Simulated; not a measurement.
# NbC: the cost of one run

Method: DFT PBEsol, scalar-relativistic, plane waves, PAW.

### 1 The structure to begin with

Symmetry: Fm-3m, No. 225, cubic system. The conventional cell has a = 4.450 Å, b = 4.450 Å, c = 4.450 Å, α = 90.00°, β = 90.00°, γ = 90.00°. Around Nb (site symmetry m-3m) lie 6 C at 2.22 Å. C (site symmetry m-3m) has 6 Nb at 2.22 Å as nearest neighbours.

Coordinates:

```xyz
2
Lattice="0.0000 2.2249 2.2249 2.2249 0.0000 2.2249 2.2249 2.2249 0.0000" Properties=species:S:1:pos:R:3 pbc="T T T"
Nb    0.0000    0.0000    0.0000
C     2.2249    2.2249    2.2249
```

It is the result of an earlier relaxation at this level (volume 11.01 Å³/atom; gap on the mesh: none (metal)).

### 2 The scan

The energy is mapped over a normal mode and a strain (zone-centre modes of the cell shown) (x along [1 0 0], y along [0 1 0], z along [0 0 1] of the conventional cell).

- amplitude of mode 4 (540 cm⁻¹), largest displacement in the unstrained cell: 7 values from −0.144 to 0.144 Å
- normal strain along x: 7 values from −7.00 to 7.00 %

Nothing else is relaxed (the pattern is fixed in fractional coordinates). Energies count from the relaxed high-symmetry cell. Points are written as (first, second).

The modes come from a phonon run on the reference cell, made beforehand.

The patterns, per unit of each coordinate (Å):

```csv
atom,x1,y1,z1
Nb1,-0.129,0.000,0.000
C2,1.000,0.000,0.000
```

### 3 Point (0.000 Å, −7.00 %)

Input file input.yaml:

```yaml
crystal:
  lattice:
    - [0.0, 2.224880822, 2.224880822]
    - [2.0691391645, 0.0, 2.224880822]
    - [2.0691391645, 2.224880822, 0.0]
  atoms:
    - { symbol: Nb, position: [0.0, 0.0, 0.0] }
    - { symbol: C, position: [0.5, 0.5, 0.5] }
basis:
  ecutwfc: 520.0
kpoints:
  mp_grid: { grid: [18, 18, 18] }
hamiltonian:
  xc: pbesol
scf:
  occupations: { method: gaussian, width: 0.15 }
output:
  forces: true
  stress: true
  eigenvalues: true
```

On the command line:

```
$ dft run input.yaml --threads 1 --pin off --max-ram 2048MiB --backend cpu --events-out ev --progress --plain --runs-dir out
```

**Question.** How long does this run take on 1 thread of Intel Xeon Platinum 8259CL at 2.50GHz (Skylake/Cascade Lake), shared host, and how much memory does it need?

About 9.4 s, with a peak of 0.49 GiB.
